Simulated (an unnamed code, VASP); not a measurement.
TaS2 in VASP and in the unnamed code

```
Ta S
1.0
     3.35000    0.00000    0.00000
    -1.67500    2.90119    0.00000
     0.00000    0.00000    5.86000
Ta S
1 2
Direct
  0.00000 0.00000 0.00000
  0.66667 0.33333 0.75000
  0.33333 0.66667 0.25000
```

Alike in both runs: task single point; functional PBE; k mesh 9 × 9 × 5; occupations gaussian, width 0.012 eV; no spin polarisation.

```csv
,VASP,unnamed code
version,VASP 6.6.1,unnamed code
potentials or method,"VASP PAW PBE potentials, release 64 (Ta_pv, S)",unnamed-code PAW
plane-wave cutoff (eV),520,420
valence electrons in the cell,23,25
```

VASP gave:

```
gap on the k mesh at the Fermi level (eV)       : none
pressure (GPa)                                  : 9.1
largest component of the traceless stress (GPa) : 3.45
rms of the force components (eV/Å)              : 0.597
```

What did the unnamed code give for the same quantities?

gap on the k mesh at the Fermi level (eV): none; pressure (GPa): 9.1; largest component of the traceless stress (GPa): 3.38; rms of the force components (eV/Å): 0.591.

Atom by atom the forces differ by 0.006 eV/Å (rms over components). A gap of «none» marks a metal or a gap that the smearing closes. The two sets of potentials don't hold the same shells in valence.

Caveats: this functional lacks dispersion, which binds the layers, so the pressure and a relaxed spacing across them are unreliable; forces of over 1 eV/Å show positions far from the minimum, so gaps and moduli don't describe the material at rest. Spin-orbit coupling is left out, which matters for the levels of Ta.

How long it took:

|  | VASP | unnamed code |
| --- | --- | --- |
| wall time | not given | 2 s |
| run on | 1 core | 2 threads |
| processor | Intel Xeon Platinum 8488C (Sapphire Rapids) | Intel Xeon at 2.7 GHz |
| launch command | `mpirun -np 1 vasp_std > vasp.out` | `dft run input.yaml --threads 2 --pin off --max-ram 5632MiB --backend cpu --events-out ev --progress --plain --runs-dir out` |

Each run was timed once on a host shared with other jobs, which can slow it. A time includes anything else that the run computed. The unnamed code was a development build.
